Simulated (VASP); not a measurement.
Crystal: GeS2.

```xyz
6
Lattice="3.4873 0.0000 0.0000 0.0000 3.4873 0.0000 0.0000 0.0000 11.3804" Properties=species:S:1:pos:R:3 pbc="T T T"
Ge    1.7437    1.7437    0.0000
Ge    0.0000    0.0000    5.6902
S     1.7437    0.0000    1.4050
S     1.7437    0.0000    7.0952
S     0.0000    1.7437    4.2852
S     0.0000    1.7437    9.9754
```

Measurements of this composition are mostly on another form, of space group No. 14.

* Program: VASP 6.6.1
* Task: single point
* Functional: PBE
* Potentials or basis: VASP PAW PBE potentials, release 64 (Ge_d, S)
* Cutoff: 520 eV
* k mesh: 8 × 8 × 3
* Occupations: fermi-dirac, width 0.05 eV
* Spin: no spin polarisation

On this cell: pressure 2.2 GPa; largest force 0.271 eV/Å; band gap on the k mesh 1.17 eV, indirect (least direct gap 1.41 eV).

The same run follows on a disturbed copy (atoms moved at random, drawn with an rms of 0.05 Å):

```
CELL_PARAMETERS angstrom
3.48735 0.00000 0.00000
0.00000 3.48735 0.00000
0.00000 0.00000 11.38043
ATOMIC_POSITIONS crystal
Ge 0.49437 0.50189 0.99834
Ge 0.99925 0.98242 0.50303
S 0.50265 0.00540 0.12594
S 0.49769 0.00793 0.62623
S 0.99382 0.49643 0.37595
S 0.99470 0.51276 0.87797
```

Task: What does the disturbed cell give?

Result: The energy moves by +5.5 meV/atom; pressure 1.7 GPa; largest force 1.048 eV/Å; band gap on the k mesh 0.98 eV, indirect (least direct gap 1.27 eV).

Forces on the atoms (eV/Å):
```
Ge   0.033  0.092  1.044
Ge  -0.061  0.394 -0.502
S   -0.048 -0.069 -0.322
S    0.035 -0.069  0.261
S    0.028 -0.321  0.238
S    0.013 -0.026 -0.719
```

Stress tensor (GPa, compression positive):
```
 2.58  0.01 -0.08
 0.01  0.82  0.36
-0.08  0.36  1.66
```

Caveats: an odd mesh through Γ misses points on the zone boundary, where band edges often lie; this functional lacks dispersion, which binds the layers, so the pressure and a relaxed spacing across them are unreliable (some runs).

Run times: of two timed runs behind this (PBE single point; inputs of 6 atoms), the shorter took 2.3 min of wall time and the longer 7 min, on one MPI rank of Intel Xeon Platinum 8488C (Sapphire Rapids). Launch command: `mpirun -np 1 vasp_std > vasp.out`. The hosts were shared with other jobs, which can slow a run.
